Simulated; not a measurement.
EuZn2As2:

```
Eu As Zn
1.0
     4.20701    0.00000    0.00000
    -2.10350    3.64337    0.00000
     0.00000    0.00000    7.08760
Eu As Zn
1 2 2
Direct
  0.00000 0.00000 0.00000
  0.33333 0.66667 0.26695
  0.66667 0.33333 0.73305
  0.33333 0.66667 0.63249
  0.66667 0.33333 0.36751
```

The cell is a database's computed one.

- Program: an electronic-structure code
- Task: relaxation of cell and atoms
- Functional: BLYP
- Dispersion: D3(BJ)
- Potentials or basis: built-in PAW
- Cutoff: 420 eV (not typed: the program's choice for these potentials)
- k mesh: 7 × 7 × 4
- Occupations: fermi-dirac, width 0.05 eV
- Spin: collinear spin, ferromagnetic start
- Starting moments: [7.0, 0.0, 0.0, 0.0, 0.0] μB

At the start: volume 21.73 Å³/atom.

**Question.** Where does the relaxation end?

**Answer.** It ends after 5 steps and the volume is 21.02 Å³/atom (-3.3 %); space group P-3m1 (No. 164, to 0.05 Å); moment 6.95 μB per cell.

Step by step:
```tsv
step	energy change (eV)	largest force (eV/Å)	volume (Å³)
1	0.0000	0.2177	108.64
2	-0.0275	0.2410	103.97
3	-0.0354	0.0081	105.16
4	-0.0355	0.0044	105.08
5	-0.0341	0.0046	105.08
```

Final structure:
```
Eu As Zn
1.0
     4.19154    0.00000    0.00000
    -2.09577    3.62998    0.00000
     0.00000    0.00000    6.90605
Eu As Zn
1 2 2
Direct
  0.00000 0.00000 0.00000
  0.33333 0.66667 0.26143
  0.66667 0.33333 0.73857
  0.33333 0.66667 0.63494
  0.66667 0.33333 0.36506
```

Caveat: the plane-wave basis is chosen anew once the cell has moved, so the energies of steps on either side of that aren't comparable; a cell with one magnetic atom can't hold antiferromagnetic order, which such compounds often take; without U or exact exchange the f levels are misplaced, which can close gaps and shift moments and volumes; the PAW data sets come from PBE, with cores solved anew for the run's functional, which leaves a small shift of forces and pressure.

The BLYP+D3(BJ) cell relaxation behind this (5 atoms in its input) took 16 s of wall time on 2 threads of AMD EPYC 9R45 (Zen 5), with a peak memory of 0.67 GiB. The command was `dft run input.yaml --threads 2 --pin off --max-ram 5632MiB --backend cpu --events-out ev --progress --plain --runs-dir out`. The host was shared, and the program was a development build.
